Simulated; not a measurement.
One atom moved over a plane in CuO

All numbers below come from an electronic-structure code, DFT PBE, scalar-relativistic, plane waves, PAW. Cutoff 420 eV, Γ-centred 16×16×10 k-points, Gaussian smearing of 0.15 eV. No spin polarisation. Energies are free energies at this smearing, counted from the undisturbed cell; pressure is positive in compression.

The undisturbed cell (relaxed at this level; this form isn't the usual structure):

```
CELL_PARAMETERS angstrom
2.08142 -2.08242 0.16297
2.08142 2.08242 0.16297
-0.40353 0.00000 5.13527
ATOMIC_POSITIONS crystal
Cu 0.00000 0.50000 0.00000
Cu 0.50000 0.00000 0.50000
O 0.50008 0.49992 0.25000
O 0.49992 0.50008 0.75000
```

Atom 3 (O) is moved by p along (0.000, 1.000, 0.000) and q along (0.000, 0.000, 1.000) (Å), all else fixed. Points are written (p, q).

Energy above the undisturbed cell in eV/cell (a dash: not computed):

```csv
p \ q,-0.450,-0.225,0.000,0.225,0.450
-0.450,2.74,1.14,0.64,1.14,2.74
-0.225,?,–,–,–,?
0.000,?,–,0.00,–,?
0.450,3.50,–,0.64,–,3.50
```

(1) Fill in the withheld energies.

Answers

(1) (-0.225, -0.450): 1.81; (-0.225, 0.450): 1.81; (0.000, -0.450): 1.57; (0.000, 0.450): 1.57.

Cost: 8 runs of about 11 core-minutes in all, on Intel Xeon Platinum 8488C (Sapphire Rapids) (shared hosts).